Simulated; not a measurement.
# NaCuO2: computed DOS

```cif
data_structure
_symmetry_space_group_name_H-M 'P 1'
_symmetry_Int_Tables_number 1
_cell_length_a 3.4563
_cell_length_b 3.4563
_cell_length_c 6.0512
_cell_angle_alpha 117.735
_cell_angle_beta 117.735
_cell_angle_gamma 46.638
_cell_volume 45.31
loop_
_atom_site_label
_atom_site_type_symbol
_atom_site_fract_x
_atom_site_fract_y
_atom_site_fract_z
_atom_site_occupancy
Na1 Na 0.00000 0.00000 0.50000 1
Cu1 Cu 0.00000 0.00000 0.00000 1
O1 O 0.56904 0.56904 0.22804 1
O2 O 0.43096 0.43096 0.77196 1
```

The runs use the primitive cell with vectors (3.174, -1.368, 0.000), (3.174, 1.368, 0.000), (-3.067, 0.000, 5.217) Å, to which the k mesh refers.

The conventional cell has a = 6.348 Å, b = 2.736 Å, c = 6.051 Å, α = 90.00°, β = 120.45°, γ = 90.00°. Na (atom 1) is surrounded by 6 O at 2.35 to 2.37 Å. Around Cu (atom 2) lie 4 O at 1.83 Å. O (atom 3) is surrounded by 2 Cu at 1.83 Å.

Structure from Materials Project entry mp-4541 (possibly hypothetical), not relaxed further.

These are results of DFT, r2SCAN, all-electron LAPW, scalar-relativistic, not measurements.

Sampling and basis: a Γ-centred 10×10×5 k mesh, Fermi–Dirac smearing of 0.02 eV, basis error target 1 meV/atom, no spin polarisation.

States per eV and cell, averaged over 0.6 eV, from -6.4 to 6.6 eV, with energies (bin centres) from the valence-band top; empty bins are left out. The partial columns, the largest 5 alone, are projections on Löwdin-orthogonalised atomic shells (those that the program's projection atoms carry: the occupied ones and, for some elements, an empty d or f shell; other empty shells have no column), summed over atoms of an element. Weights on diffuse s and p shells depend on that basis and aren't pure angular character.

```csv
E (eV),total,O 2p,Cu 3d,Cu 4s,O 2s,Na 3s
-6.2,0.51,0.27,0.19,0.02,0.01,0.01
-5.6,3.53,1.71,1.63,0.09,0.04,0.04
-5.0,2.02,1.02,0.91,0.02,0.03,0.01
-4.4,3.17,1.60,1.41,0.04,0.06,0.03
-3.8,3.88,1.96,1.75,0.05,0.05,0.03
-3.2,2.99,1.38,1.52,0.02,0.03,0.01
-2.6,2.88,0.56,2.26,0.02,0.02,0.00
-2.0,4.71,1.93,2.45,0.20,0.02,0.05
-1.4,4.99,3.27,1.50,0.09,0.01,0.03
-0.8,2.45,1.71,0.67,0.01,0.00,0.02
-0.2,2.22,1.46,0.70,0.00,0.00,0.01
1.0,0.66,0.34,0.27,0.00,0.03,0.01
1.6,2.05,1.17,0.78,0.00,0.06,0.01
2.2,0.62,0.39,0.22,0.00,0.00,0.00
5.2,0.09,0.01,0.00,0.02,0.02,0.03
5.8,0.21,0.03,0.01,0.06,0.05,0.05
6.4,0.38,0.06,0.01,0.14,0.06,0.07
```

Problem. Which of the resolved shells contributes most in the top eV of the valence band?

Solution. O 2p, with 68 % of all states there; Cu 3d follows with 29 %.

Problem. Where is the centre of the filled Cu 3d states between -14 eV and the top of the filled states?

Solution. -3.03 eV from the valence-band top.

Timing: the run behind this (4 atoms in its input) needed 1.9 min on one thread (processor not recorded). Launch command: `dft run input.yaml --threads 1 --pin off --max-ram 3072MiB --backend cpu --events-out ev --progress --plain --runs-dir out`. The program was a development build.
